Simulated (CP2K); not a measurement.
Here is a CP2K 2026.2 calculation.

Contents of yzn_scf.inp:

```
&GLOBAL
  PROJECT yzn_scf
  RUN_TYPE ENERGY_FORCE
  PRINT_LEVEL LOW
&END GLOBAL
&FORCE_EVAL
  METHOD QS
  STRESS_TENSOR ANALYTICAL
  &DFT
    BASIS_SET_FILE_NAME BASIS_MOLOPT_UZH
    POTENTIAL_FILE_NAME POTENTIAL_UZH
    &MGRID
      CUTOFF 675
      REL_CUTOFF 60
      NGRIDS 4
    &END MGRID
    &QS
      METHOD GPW
      EPS_DEFAULT 1.0E-9
    &END QS
    &KPOINTS
      SCHEME MONKHORST-PACK 8 8 8
      GAMMA_CENTERED T
      SYMMETRY T
      SYMMETRY_BACKEND SPGLIB
    &END KPOINTS
    &SCF
      SCF_GUESS ATOMIC
      EPS_SCF 1.0E-6
      MAX_SCF 100
      ADDED_MOS 13
      CHOLESKY OFF
      EPS_EIGVAL 1.0E-7
      &DIAGONALIZATION ON
        ALGORITHM STANDARD
      &END DIAGONALIZATION
      &MIXING ON
        METHOD BROYDEN_MIXING
        ALPHA 0.4
        BETA 1.5
        NBUFFER 8
      &END MIXING
      &SMEAR ON
        METHOD FERMI_DIRAC
        ELECTRONIC_TEMPERATURE 580.23
      &END SMEAR
    &END SCF
    &XC
      &XC_FUNCTIONAL
        &GGA_X_PW91
        &END GGA_X_PW91
        &GGA_C_PW91
        &END GGA_C_PW91
      &END XC_FUNCTIONAL
    &END XC
    &PRINT
      &KPOINTS ON
      &END KPOINTS
      &MULLIKEN ON
      &END MULLIKEN
      &MO ON
        ENERGIES T
        OCCUPATION_NUMBERS T
        &EACH
          QS_SCF 0
        &END EACH
        ADD_LAST NUMERIC
      &END MO
      &LOWDIN ON
      &END LOWDIN
      &HIRSHFELD ON
        SHAPE_FUNCTION DENSITY
      &END HIRSHFELD
      &E_DENSITY_CUBE ON
        STRIDE 1
      &END E_DENSITY_CUBE
      &V_HARTREE_CUBE ON
        STRIDE 1
      &END V_HARTREE_CUBE
      &ELF_CUBE ON
        STRIDE 1
      &END ELF_CUBE
    &END PRINT
  &END DFT
  &SUBSYS
    &CELL
      A 3.5600000000 0.0000000000 0.0000000000
      B 0.0000000000 3.5600000000 0.0000000000
      C 0.0000000000 0.0000000000 3.5600000000
      PERIODIC XYZ
    &END CELL
    &COORD
      Y   0.0000000000 0.0000000000 0.0000000000
      Zn  1.7800000000 1.7800000000 1.7800000000
    &END COORD
    &KIND Y
      BASIS_SET TZVP-MOLOPT-PBE-GTH-q11
      POTENTIAL GTH-PBE-q11
    &END KIND
    &KIND Zn
      BASIS_SET TZVP-MOLOPT-PBE-GTH-q12
      POTENTIAL GTH-PBE-q12
    &END KIND
    &PRINT
      &ATOMIC_COORDINATES ON
      &END ATOMIC_COORDINATES
      &CELL ON
      &END CELL
    &END PRINT
  &END SUBSYS
  &PRINT
    &FORCES ON
    &END FORCES
    &STRESS_TENSOR ON
    &END STRESS_TENSOR
  &END PRINT
&END FORCE_EVAL
```

Potentials or basis: POTENTIAL_UZH Y GTH-PBE-q11, Zn GTH-PBE-q12; TZVP-MOLOPT-PBE-GTH basis.

Command:

```bash
$ OMP_NUM_THREADS=1 cp2k.psmp -i yzn_scf.inp -o yzn_scf.out
```

Task: Estimate the Hirshfeld charges.

Result: Y -0.02; Zn +0.02 e.

Task: Predict the pressure.

Result: 1.0 GPa.

Caveat: the potentials were made for another functional, which shifts forces and pressure; the basis of atomic orbitals isn't converged, which shifts pressures, moduli and gaps.

Run time: the PW91 single point behind this (2 atoms in its input) needed 96 s of wall time on one thread of Arm Neoverse V2. The host was shared, so the time is rough.
